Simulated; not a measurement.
Geometry optimisation: input, command and trajectory.

```yaml
crystal:
  lattice:
    - [4.7009657491, 0.0, 0.0]
    - [0.0, 5.081486179, 0.0]
    - [0.093504116, 0.0, 3.1168038669]
  atoms:
    - { symbol: B, position: [0.0, 0.0, 0.0] }
    - { symbol: B, position: [0.5, 0.5, 0.5] }
    - { symbol: Pd, position: [0.2526499159, 0.3446821139, 0.0037900319] }
    - { symbol: Pd, position: [0.7473500841, 0.6553178861, -0.0037900319] }
    - { symbol: Pd, position: [0.7526499159, 0.1553178861, 0.5037900319] }
    - { symbol: Pd, position: [0.2473500841, 0.8446821139, 0.4962099681] }
basis:
  ecutwfc: 420
kpoints:
  mp_grid: { grid: [8, 8, 12] }
hamiltonian:
  xc: pbesol
scf:
  occupations: { method: gaussian, width: 0.1 }
output:
  forces: true
  stress: true
  eigenvalues: true
relax:
  adjacent_minimum: "off"
  f_tol: 0.008
  max_steps: 40
```

```bash
dft run input.yaml --threads 1 --pin off --max-ram 2560MiB --backend cpu --events-out ev --progress --plain --runs-dir out
```

Method: DFT PBEsol, scalar-relativistic, plane waves, PAW.

Of 4 frames 3 are shown, positions in Å and forces in eV/Å; the SCF threshold varies from step to step.

```xyz
6
Lattice="4.7010 0.0000 0.0000 0.0000 5.0815 0.0000 0.0935 0.0000 3.1168" Properties=species:S:1:pos:R:3:forces:R:3 pbc="T T T" step=1 free_energy_over_end_meV_per_atom=0.39
B     0.0000    0.0000    0.0000    0.0000    0.0000    0.0000
B     2.3972    2.5407    1.5584    0.0000    0.0000    0.0000
Pd    1.1881    1.7515    0.0118   -0.0031    0.0019    0.0996
Pd    3.5129    3.3300   -0.0118    0.0031   -0.0019   -0.0996
Pd    3.5853    0.7892    1.5702   -0.0031   -0.0019    0.0996
Pd    1.2092    4.2922    1.5466    0.0031    0.0019   -0.0996
6
Lattice="4.7010 0.0000 0.0000 0.0000 5.0815 0.0000 0.0935 0.0000 3.1168" Properties=species:S:1:pos:R:3:forces:R:3 pbc="T T T" step=2 free_energy_over_end_meV_per_atom=0.12
B     0.0000    0.0000    0.0000    0.0000    0.0000    0.0000
B     2.3972    2.5407    1.5584    0.0000    0.0000    0.0000
Pd    1.1877    1.7520    0.0170   -0.0012    0.0013    0.0547
Pd    3.5133    3.3295   -0.0170    0.0012   -0.0013   -0.0547
Pd    3.5849    0.7887    1.5754   -0.0012   -0.0013    0.0547
Pd    1.2095    4.2928    1.5414    0.0012    0.0013   -0.0547
6
Lattice="4.7010 0.0000 0.0000 0.0000 5.0815 0.0000 0.0935 0.0000 3.1168" Properties=species:S:1:pos:R:3:forces:R:3 pbc="T T T" step=4 free_energy_over_end_meV_per_atom=0.00
B     0.0000    0.0000    0.0000    0.0000    0.0000    0.0000
B     2.3972    2.5407    1.5584    0.0000    0.0000    0.0000
Pd    1.1874    1.7527    0.0234   -0.0004   -0.0002    0.0001
Pd    3.5136    3.3288   -0.0234    0.0004    0.0002   -0.0001
Pd    3.5846    0.7881    1.5818   -0.0004    0.0002    0.0001
Pd    1.2098    4.2934    1.5350    0.0004   -0.0002   -0.0001
```

The run took 3.1 min on 1 thread of Arm Neoverse V1, with other jobs on the host, peak memory 0.75 GiB.